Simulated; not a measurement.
## K2Sn2O3: competing structures

Level of theory: DFT PBE, scalar-relativistic, plane waves, PAW. Settings: cutoff 420 eV, Γ-centred meshes no coarser than 0.19 Å⁻¹ for metals and 0.3 Å⁻¹ for insulators (2π included), Gaussian smearing.

All energies are static (0 K, no zero-point motion). The comparison covers the computed candidates alone. No run is spin-polarised.

```
#   started from      space group  atoms  V (Å³/atom)  ΔE (meV/atom)  gap on mesh (eV)
1  database cell  I2_13 (No. 199)     14         22.0              0              1.33
2  database cell   R-3m (No. 166)      7         22.4              8              1.24
```

The lowest structure: Space group I2_13 (No. 199), cubic, a = 8.510 Å. K is coordinated by 6 O at 2.89–3.03 Å (next Sn at 3.47 Å); Sn has 3 O at 2.09 Å; O has 2 Sn at 2.09 Å. Its energy against the elements is -1.437 eV/atom. Formation energies are uncorrected and refer to the lowest elemental structures computed at the same level (O₂ as a molecule).

Space group I2_13 (No. 199). a = 8.510 Å, b = 8.510 Å, c = 8.510 Å, α = 90.00°, β = 90.00°, γ = 90.00°
```csv
atom,site,symmetry,x,y,z
K,8a,.3.,0.2413,0.7587,0.2587
Sn,8a,.3.,0.0061,0.0061,0.0061
O,12b,2..,0.7500,0.4792,0.5000
```

The second: Space group R-3m (No. 166), trigonal, a = 6.137 Å, c = 14.446 Å. Around K on Wyckoff site a (1 atom of the primitive cell) lie 6 O at 2.99 Å (next Sn at 3.48 Å); K on Wyckoff site b (1 atom of the primitive cell) has 6 O at 3.07 Å; Sn has 3 O at 2.07 Å; O is coordinated by 2 Sn at 2.07 Å.

Time and hardware: 9 of the runs behind this took 4.4 s to 7.9 min of wall time each (median 36 s), on 1 to 4 threads of various AMD EPYC and Arm Neoverse processors (where recorded). Among them: PBE cell relaxation (5 runs, 2 to 14 atoms), 4.7 s to 7.9 min each on 1 to 4 threads; PBE relaxation (2 atoms), 87 s on one thread. This isn't a like-for-like benchmark. Some hosts were shared, and the program was a development build.
